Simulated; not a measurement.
Runs of the program on SiTe2. The structure is trigonal, space group P-3m1 (No. 164). Conventional cell: a = 3.800 Å, b = 3.800 Å, c = 7.079 Å, α = 90.00°, β = 90.00°, γ = 120.00°. Te (site symmetry 3m) is surrounded by 3 Si at 2.72 Å. Around Si (site symmetry -3m) lie 6 Te at 2.72 Å. The cell comes from a database or a generator and needn't be the stable form of this composition.

| level | cutoff (eV) | gap on the mesh (eV) | pressure (GPa) | largest force (eV/Å) |
| --- | --- | --- | --- | --- |
| LDA | 420 | none | (b) | (a) |
| r2SCAN | 500 | none | 0.2 | 0.12 |
| PBE0 | 420 | none | -1.2 | (c) |
| r2SCAN0 | 500 | 0.63 | -1.3 | 0.52 |
| PBEsol | 420 | none | -1.4 | 0.08 |

Alike in all rows: task projected density of states; potentials or basis built-in PAW; no spin polarisation; cell as given; k mesh 5 × 5 × 2; smearing fermi-dirac 0.05 eV; the mesh is coarse, so values aren't converged.

Question: Fill in the values left out.

Answer: (a) 0.01; (b) -2.4; (c) 0.10.

Caveats: all runs use coarse meshes; the PAW data sets come from PBE, with cores solved anew for the run's functional, which leaves a small shift of forces and pressure; the density of states is complete only up to the lowest level of the last band computed; this functional lacks dispersion, which binds the layers, so the pressure and a relaxed spacing across them are unreliable (some runs); the thresholds are loose for stress (some runs); odd divisions of the mesh miss points on the zone boundary, where band edges often lie, so the gap on the mesh can be too wide (some runs); spin-orbit coupling is left out, which moves the levels of the heavy elements (some runs).

A k mesh can miss the band edges, and the runs leave out spin-orbit coupling on Te.

A gap of «none» marks a metal or a gap under the smearing width.

Time and hardware: 5 timed runs behind this (inputs of 3 atoms) took 0.76 to 31 s of wall time each (median 2 s), on 2 threads of AMD EPYC 9R45 (Zen 5). Launch command: `dft run input.yaml --threads 2 --pin off --max-ram 5632MiB --backend cpu --events-out ev --progress --plain --runs-dir out`. The hosts were shared with other jobs. The program was a development build.
